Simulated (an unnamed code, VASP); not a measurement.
This is a calculation of Cd for VASP 6.6.1.

INCAR

```
SYSTEM = Cd
PREC = Accurate
ENCUT = 600
EDIFF = 1E-7
ISMEAR = -1
SIGMA = 0.05
LREAL = .False.
LASPH = .True.
NELM = 100
ALGO = Normal
ISIF = 3
LWAVE = .False.
LCHARG = .False.
GGA = CA
IBRION = 2
NSW = 40
EDIFFG = -0.01
```

KPOINTS

```
Automatic mesh
0
Gamma
  10 10 10
  0 0 0
```

The input POSCAR:

```
Cd
1.0
   -1.7843220000      1.7843220000      1.7843220000
    1.7843220000     -1.7843220000      1.7843220000
    1.7843220000      1.7843220000     -1.7843220000
Cd
1
Direct
    0.0000000000      0.0000000000      0.0000000000
```

Potentials or basis: VASP PAW LDA potentials, release 64 (Cd).

The run is started by

```bash
$ cat potpaw_LDA.64/Cd/POTCAR > POTCAR
$ mpirun -np 1 vasp_std > vasp.out
```

Question: Translate it to the unnamed code. Potentials there: unnamed-code PAW.

Answer: As run (the cutoff follows the program's own potentials):

input.yaml

```yaml
crystal:
  lattice:
    - [-1.784322, 1.784322, 1.784322]
    - [1.784322, -1.784322, 1.784322]
    - [1.784322, 1.784322, -1.784322]
  atoms:
    - { symbol: Cd, position: [0.0, 0.0, 0.0] }
hamiltonian:
  xc: lda
  pseudopotentials: { kind: paw }
kpoints:
  mp_grid: { grid: [10, 10, 10] }
scf:
  occupations: { method: fermi_dirac, width: 0.05 }
output:
  forces: true
  stress: true
  eigenvalues: true
relax:
  f_tol: 0.01
  max_steps: 40
  cell: { stress_tol: 0.05 }
```

Potentials or basis: unnamed-code PAW.

Run with:

```bash
$ dft run input.yaml --threads 2 --pin off --max-ram 5632MiB --backend cpu --events-out ev --progress --plain --runs-dir out
```

Both were run:

|  | VASP | unnamed code | unnamed code less VASP |
| --- | --- | --- | --- |
| gap on the k mesh at the Fermi level, each at its own relaxed structure (eV) | none | none | - |
| relaxed volume (Å³/atom) | 20.36 | 20.22 | -0.140 |
| relaxed cell length with the largest relative difference (Å) | 2.980 | 2.973 | -0.0069 |
| energy change over the relaxation (meV/atom) | -42 | -46 | -4.3 |

A gap of «none» marks a metal or a gap that the smearing closes. The two sets of potentials don't hold the same shells in valence.

Caveats: the plane-wave basis is chosen anew once the cell has moved, so the energies of steps on either side of that aren't comparable (unnamed code); the PAW data sets come from PBE, with cores solved anew for the run's functional, which leaves a small shift of forces and pressure (unnamed code).

Cost of the runs:

|  | VASP | unnamed code |
| --- | --- | --- |
| wall time | not given | 4 s |
| run on | 1 core | 2 threads |
| processor | Intel Xeon Platinum 8488C (Sapphire Rapids) | Intel Xeon Platinum 8259CL (Skylake/Cascade Lake) |
| launch command | `mpirun -np 1 vasp_std > vasp.out` | `dft run input.yaml --threads 2 --pin off --max-ram 5632MiB --backend cpu --events-out ev --progress --plain --runs-dir out` |

Each run was timed once on a shared host, so it is rough. The unnamed code's time covers its whole relaxation, of 5 steps. The unnamed code was a development build.
